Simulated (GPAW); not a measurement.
# Cs2PdCl4 with GLLB-SC from a Python script

These are simulated results from GPAW 26.7.0, not measurements. The cell began as a measured structure and was relaxed with r2SCAN in plane waves (unnamed code). All runs are without spin polarisation.

Space group P4/mmm (No. 123), tetragonal; a = 7.515 Å, c = 4.657 Å in the conventional setting, 37.57 Å³ an atom. Cs is surrounded by 8 Cl at 3.55 Å; Pd is surrounded by 4 Cl at 2.32 Å; Cl is surrounded by 1 Pd at 2.32 Å and 4 Cs at 3.55 Å.

GLLB-SC is a model potential. Its fundamental gap is the Kohn-Sham gap plus a derivative discontinuity, which the script evaluates at the band edges among the listed k points. Its total energy isn't variational and serves nothing here.

run.py reads:

```python
import json
from ase import Atoms
from gpaw import GPAW, PW, FermiDirac

atoms = Atoms(['Cs', 'Cs', 'Pd', 'Cl', 'Cl', 'Cl', 'Cl'],
              cell=[[7.51536881, 0.0, 0.0], [0.0, 7.51536881, 0.0], [0.0, 0.0, 4.65675461]],
              scaled_positions=[[0.0, 0.5, 0.5], [0.5, 0.0, 0.5], [0.0, 0.0, 0.0], [0.218564603, 0.218564603, 0.0], [0.781435397, 0.218564603, 0.0], [0.781435397, 0.781435397, 0.0], [0.218564603, 0.781435397, 0.0]],
              pbc=True)
calc = GPAW(mode=PW(400), xc='GLLBSC', kpts={'size': (2, 2, 4), 'gamma': True},
            occupations=FermiDirac(0.02), maxiter=100, legacy_gpaw=True, txt='gpaw.txt')
atoms.calc = calc
res = {'energy': atoms.get_potential_energy(force_consistent=True)}
res['electrons'] = calc.get_number_of_electrons()
res['k'] = calc.get_ibz_k_points().tolist()
res['levels'] = [calc.get_eigenvalues(kpt=i).tolist() for i in range(len(res['k']))]
points = [[0.0, 0.0, 0.0], [0.0, 0.5, 0.0], [0.5, 0.5, 0.0], [0.0, 0.0, 0.5], [0.0, 0.5, 0.5], [0.5, 0.5, 0.5]]
bands = calc.fixed_density(kpts=points, symmetry='off', nbands=round(res['electrons']) // 2 + 6, convergence={'bands': -2}, txt='bands.txt')
res['points'] = [bands.get_eigenvalues(kpt=i).tolist() for i in range(len(points))]
homo, lumo = bands.get_homo_lumo()
potential = calc.hamiltonian.xc.response.calculate_discontinuity_potential(homo, lumo)
res['discontinuity'] = bands.hamiltonian.xc.response.calculate_discontinuity(potential)
json.dump(res, open('results.json', 'w'))
print('free energy (eV):', round(res['energy'], 5))
```

Command: `python run.py`. It took 3.1 min on 1 thread of Arm Neoverse V2, with other jobs on the host, peak memory 0.31 GiB.

The log gpaw.txt, trimmed of paths, versions and times, then the last line on the terminal. An iter line gives the energy in eV and the logarithms of the changes of orbitals (plane waves alone) and density (c: converged):

```
___ ___ ___ _ _ _
 |   |   |_  | | | |

 | | | | | . | | | |

 |__ |  _|___|_____|  26.7.0
 |___|_|

Input parameters:
  kpts: {gamma: True,
         size: (2, 2, 4)}
  maxiter: 100
  mode: {ecut: 400.0,
         name: pw}
  occupations: {fixmagmom: False,
                name: fermi-dirac,
                width: 0.02}
  xc: GLLBSC

System changes: positions, numbers, cell, pbc, initial_charges, initial_magmoms

Initialize ...

species:
  Cs:
    name:    Caesium
    Z:       55.0
    valence: 9
    core:    46
    charge:  0.0  # [|e|]
    compensation charges:
      type: gauss
      rc: 0.33  # [Å]
      lmax: 2
    cutoffs:
      filter: 2.06  # [Å]
      core: 2.51  # [Å]
    projectors
    | kind |    occ | energy [eV] | rcut [Å] |

    |------|--------|-------------|----------|

    |   5s |  2.000 |     -26.300 |    1.164 |

    |   6s |  1.000 |      -2.756 |    1.164 |

    |   5p |  6.000 |     -13.212 |    1.058 |

    |    p |        |      13.999 |    1.058 |

    |    d |        |       0.000 |    1.058 |

    Using partial waves for Cs as LCAO basis

  Pd:
    name:    Palladium
    Z:       46.0
    valence: 16
    core:    30
    charge:  0.0  # [|e|]
    compensation charges:
      type: gauss
      rc: 0.38  # [Å]
      lmax: 2
    cutoffs:
      filter: 2.38  # [Å]
      core: 2.28  # [Å]
    projectors
    | kind |    occ | energy [eV] | rcut [Å] |

    |------|--------|-------------|----------|

    |   5s |  0.000 |      -6.885 |    1.228 |

    |   4p |  6.000 |     -55.217 |    1.360 |

    |   5p |  0.000 |      -2.454 |    1.360 |

    |   4d | 10.000 |      -8.435 |    1.228 |

    |    s |        |      20.327 |    1.228 |

    |    d |        |      18.777 |    1.228 |

    Using partial waves for Pd as LCAO basis

  Cl:
    name:    Chlorine
    Z:       17.0
    valence: 7
    core:    10
    charge:  0.0  # [|e|]
    compensation charges:
      type: gauss
      rc: 0.25  # [Å]
      lmax: 2
    cutoffs:
      filter: 1.40  # [Å]
      core: 1.49  # [Å]
    projectors
    | kind |    occ | energy [eV] | rcut [Å] |

    |------|--------|-------------|----------|

    |   3s |  2.000 |     -24.525 |    0.794 |

    |   3p |  5.000 |     -12.463 |    0.794 |

    |    s |        |       2.686 |    0.794 |

    |    p |        |      14.748 |    0.794 |

    |    d |        |       0.000 |    0.794 |

    Using partial waves for Cl as LCAO basis

Reference energy: -610732.455178  # eV

Spin-paired calculation

Convergence criteria:
 Maximum [total energy] change in last 3 cyles: 0.0005 eV / valence electron
 Maximum integral of absolute [dens]ity change: 0.0001 electrons / valence electron
 Maximum integral of absolute [eigenst]ate change: 4e-08 eV^2 / valence electron
 Maximum number of scf [iter]ations: 100
 (Square brackets indicate name in SCF output, whereas a 'c' in
 the SCF output indicates the quantity has converged.)

Symmetries present (total): 16

  ( 1  0  0)  ( 1  0  0)  ( 1  0  0)  ( 1  0  0)  ( 0  1  0)  ( 0  1  0)
  ( 0  1  0)  ( 0  1  0)  ( 0 -1  0)  ( 0 -1  0)  ( 1  0  0)  ( 1  0  0)
  ( 0  0  1)  ( 0  0 -1)  ( 0  0  1)  ( 0  0 -1)  ( 0  0  1)  ( 0  0 -1)

  ( 0  1  0)  ( 0  1  0)  ( 0 -1  0)  ( 0 -1  0)  ( 0 -1  0)  ( 0 -1  0)
[... 11 lines left out ...]
   1:     0.00000000    0.00000000    0.25000000          2/16
   2:     0.00000000    0.00000000    0.50000000          1/16
   3:     0.50000000    0.00000000    0.00000000          2/16
   4:     0.50000000    0.00000000    0.25000000          4/16
   5:     0.50000000    0.00000000    0.50000000          2/16
   6:     0.50000000    0.50000000    0.00000000          1/16
   7:     0.50000000    0.50000000    0.25000000          2/16
   8:     0.50000000    0.50000000    0.50000000          1/16

Wave functions: Plane wave expansion
  Cutoff energy: 400.000 eV
  Number of coefficients (min, max): 4744, 4816
  Pulay-stress correction: 0.000000 eV/Ang^3 (de/decut=0.000000)
  Using FFTW library
  ScaLapack parameters: grid=1x1, blocksize=None
  Wavefunction extrapolation:
    Improved wavefunction reuse through dual PAW basis

Occupation numbers: Fermi-Dirac:
  width: 0.0200  # eV

Eigensolver
   Davidson(niter=2)

Densities:
  Coarse grid: 35*35*24 grid
  Fine grid: 70*70*48 grid
  Total Charge: 0.000000

Density mixing:
  Method: separate
  Backend: msr1
  Linear mixing parameter: 0.05
  old densities: 10
  Width of damping distribution: 1.1
  Damping of long wavelength oscillations: 20

Hamiltonian:
  XC and Coulomb potentials evaluated on a 70*70*48 grid
  Using the GLLBSC Exchange-Correlation functional
  External potential:
    NoExternalPotential

XC parameters: GLLBSC functional being used consists of
  -----------------------------------------------------------------------
  | Weight | Module     | Description                                   |

  -----------------------------------------------------------------------
  |  1.000 | SCREENING  | GGA_X_PBE_SOL with 2 nearest neighbor stencil |

  |  1.000 | RESPONSE   | eps=0.0500 eV                                 |

  |  1.000 | XC         | GGA_C_PBE_SOL with 2 nearest neighbor stencil |

  -----------------------------------------------------------------------

Memory estimate:
  Process memory now: 121.75 MiB
  Calculator: 60.98 MiB
    Density: 17.95 MiB
      Arrays: 5.83 MiB
      Localized functions: 7.64 MiB
      Mixer: 4.49 MiB
    Hamiltonian: 4.02 MiB
      Arrays: 3.81 MiB
      XC: 0.00 MiB
      Poisson: 0.00 MiB
      vbar: 0.21 MiB
    Wavefunctions: 39.01 MiB
      Arrays psit_nG: 25.13 MiB
      Eigensolver: 3.38 MiB
      Projections: 0.50 MiB
      Projectors: 8.21 MiB
      PW-descriptor: 1.78 MiB

Total number of cores used: 1

Number of atoms: 7
Number of atomic orbitals: 38
Number of bands in calculation: 38
Number of valence electrons: 62
Bands to converge: occupied

... initialized

Initializing position-dependent things.

Density initialized from atomic densities
Creating initial wave functions:
  38 bands from LCAO basis set

      .-----------------.
     /|                 |

    / |                 |

   /  |                 |

  /   |                 |

 *  Cs|                 |

 |    .-----------------.
 |   /   Cl        Cl  /
 |  /     Cs          /
 | /                 /
 |/   Cl        Cl  /
 Pd----------------*
Positions:
   0 Cs     0.000000    3.757684    2.328377    ( 0.0000,  0.0000,  0.0000)
   1 Cs     3.757684    0.000000    2.328377    ( 0.0000,  0.0000,  0.0000)
   2 Pd     0.000000    0.000000    0.000000    ( 0.0000,  0.0000,  0.0000)
   3 Cl     1.642594    1.642594    0.000000    ( 0.0000,  0.0000,  0.0000)
   4 Cl     5.872775    1.642594    0.000000    ( 0.0000,  0.0000,  0.0000)
   5 Cl     5.872775    5.872775    0.000000    ( 0.0000,  0.0000,  0.0000)
   6 Cl     1.642594    5.872775    0.000000    ( 0.0000,  0.0000,  0.0000)

Unit cell:
           periodic     x           y           z      points  spacing
  1. axis:    yes    7.515369    0.000000    0.000000    35     0.2147
  2. axis:    yes    0.000000    7.515369    0.000000    35     0.2147
  3. axis:    yes    0.000000    0.000000    4.656755    24     0.1940

  Lengths:   7.515369   7.515369   4.656755
  Angles:   90.000000  90.000000  90.000000

Effective grid spacing dv^(1/3) = 0.2076

iter:   1   -31.175189
iter:   2   -26.571188   -0.40  -1.19
iter:   3   -25.107030   -0.64  -1.27
iter:   4   -24.832184   -1.34  -1.49
iter:   5   -24.463398   -2.19  -1.52
iter:   6   -24.391847   -2.76  -1.80
iter:   7   -24.331305   -3.03  -1.93
iter:   8   -24.320554   -3.31  -2.55
iter:   9   -24.308718c  -3.93  -2.59
iter:  10   -24.306690c  -3.96  -2.93
iter:  11   -24.308185c  -4.63  -3.49
iter:  12   -24.307969c  -5.03  -3.54
iter:  13   -24.308325c  -5.25  -4.06c
iter:  14   -24.308329c  -5.69  -3.96
iter:  15   -24.308416c  -5.95  -4.62c
iter:  16   -24.308379c  -6.39  -4.55c
iter:  17   -24.308304c  -6.57  -5.13c
iter:  18   -24.308168c  -6.99  -5.05c
iter:  19   -24.308226c  -7.11  -4.97c
iter:  20   -24.308213c  -7.54c -4.86c

Converged after 20 iterations.

Energy contributions relative to reference atoms: (reference = -610732.455178)

Kinetic:        +53.226253
Potential:      -54.304030
External:        +0.000000
XC:             -23.178306
Entropy (-ST):   -0.000000
Local:           -0.052130
SIC:             +0.000000
--------------------------
Free energy:    -24.308213
Extrapolated:   -24.308213

GLLBSC response reference energy: -1.39326 eV (from HOMO)

Showing only first 2 kpts
 Kpt  Band  Eigenvalues  Occupancy
  0    29     -1.47771    2.00000
  0    30     -1.47771    2.00000
  0    31      1.28116    0.00000
  0    32      4.31945    0.00000

  1    29     -1.44652    2.00000
  1    30     -1.44652    2.00000
  1    31      1.28764    0.00000
  1    32      4.67385    0.00000

Fermi level: 0.43418

Gap: 2.348 eV
Transition (v -> c):
  (s=0, k=6, n=30, [0.50, 0.50, 0.00]) -> (s=0, k=8, n=31, [0.50, 0.50, 0.50])
Direct/indirect transitions are different
Direct gap: 2.352 eV
Transition at: (s=0, k=6, n=30, [0.50, 0.50, 0.00])

gpaw.KohnShamConvergenceError: Did not converge!  See text output for help.
```

The ground state converged, but the later step at fixed density (its log isn't shown) didn't, so the script gives no gap.

Spin-orbit coupling is left out.
